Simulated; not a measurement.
This log comes from an electronic-structure code, run on AlBO3 (R-3c) from a database structure. The cell was relaxed beforehand with r2SCAN.

The cell given to it:
```cif
data_structure
_symmetry_space_group_name_H-M 'P 1'
_symmetry_Int_Tables_number 1
_cell_length_a 5.2589
_cell_length_b 5.2589
_cell_length_c 5.2589
_cell_angle_alpha 50.236
_cell_angle_beta 50.236
_cell_angle_gamma 50.236
_cell_volume 79.13
loop_
_atom_site_label
_atom_site_type_symbol
_atom_site_fract_x
_atom_site_fract_y
_atom_site_fract_z
_atom_site_occupancy
Al1 Al 0.50000 0.50000 0.50000 1
Al2 Al 0.00000 0.00000 0.00000 1
B1 B 0.75000 0.75000 0.75000 1
B2 B 0.25000 0.25000 0.25000 1
O1 O 0.75000 0.44149 0.05851 1
O2 O 0.44149 0.05851 0.75000 1
O3 O 0.94149 0.25000 0.55851 1
O4 O 0.25000 0.55851 0.94149 1
O5 O 0.55851 0.94149 0.25000 1
O6 O 0.05851 0.75000 0.44149 1
```

What the program printed (shortened):
```
scf.n_extra_bands = 6 over 24 filled bands (N_el = 48.0): the run solves 30 bands
Functional definition: PBE
Crystal: 10 atoms, lattice volume = 79.131 Å³
Basis set: ecut = 420 eV, 1539 PW (Γ)
Bands: 30, of which v1, the nominal top of the filled ones, is band 24 counted from 1 (23 counted from 0)
Symmetry: 12 space group operations
Space group: R-3c (ITA 167)
k-points: 65 of 512
preconditioner: auto → Resta (q_TF=auto, 2.510 Å⁻¹)  ε∞=4.1  [insulator: Δε(μ)=5.957 eV  σ=0.020 eV  ℏωp=28.9 eV]
NSCF: frozen V_eff on 73 k-points
Free energy (F): -4803.399669 eV
Fermi energy:    10.316863 eV
--- Forces (eV/Å), atoms counted from 1 ---
  atom   1  Al      0.00000      0.00000      0.00000
  atom   2  Al      0.00000      0.00000      0.00000
  atom   3  B       0.00000      0.00000      0.00000
  atom   4  B       0.00000      0.00000      0.00000
  atom   5  O       0.07176    -0.12429      0.00000
  atom   6  O     -0.14352      0.00000      0.00000
  atom   7  O     -0.07176    -0.12429      0.00000
  atom   8  O     -0.07176      0.12429      0.00000
  atom   9  O       0.14352      0.00000      0.00000
  atom  10  O       0.07176      0.12429      0.00000
--- Stress (GPa, compression-positive) ---
        7.703171       0.000000       0.000000
        0.000000       7.703171       0.000000
        0.000000       0.000000       5.588303
  P = ⅓ Tr σ = 6.9982 GPa (69.982 kbar)
--- Band table (eV; the first three rows and the last of 65) ---
  k-point 0: bands = […, 5.1469, 6.2408, 6.2408, 6.4674, 7.3337, 7.3337, 13.5385, 13.8398, 15.9240, 18.3871, …]
  k-point 1: bands = […, 5.3345, 6.0124, 6.1863, 6.5415, 7.0937, 7.2955, 13.5852, 14.1830, 15.6865, 18.4126, …]
  k-point 2: bands = […, 5.3284, 5.6855, 6.0441, 6.5456, 6.7815, 7.2052, 13.7690, 14.9638, 15.1792, 17.8690, …]
  k-point 64: bands = […, 4.9790, 4.9790, 6.6844, 6.6844, 6.6844, 6.6844, 13.8593, 13.8593, 16.5704, 16.5704, …]
```

Question: Which of these blocks stood in the input: relax, gw, phonons, dielectric, magnetization (spin_orbit)?

Answer: None of them. A single point prints forces and stress when the output block asks for them.

Question: Which k mesh was typed?

Answer: 8×8×8, Γ-centred.

Question: How were the bands filled?

Answer: With smearing of width σ = 0.02 eV (Fermi-Dirac in this run).

Command: `dft run input.yaml --threads 4 --pin off --max-ram 6451MiB --backend cpu --events-out ev --progress --plain --runs-dir out`. It took 8.8 s on 4 threads of Intel(R) Xeon(R) Processor @ 2.50GHz (Skylake/Cascade Lake), on a shared host; peak host memory 0.47 GiB.

Calculated for a static, non-magnetic cell.
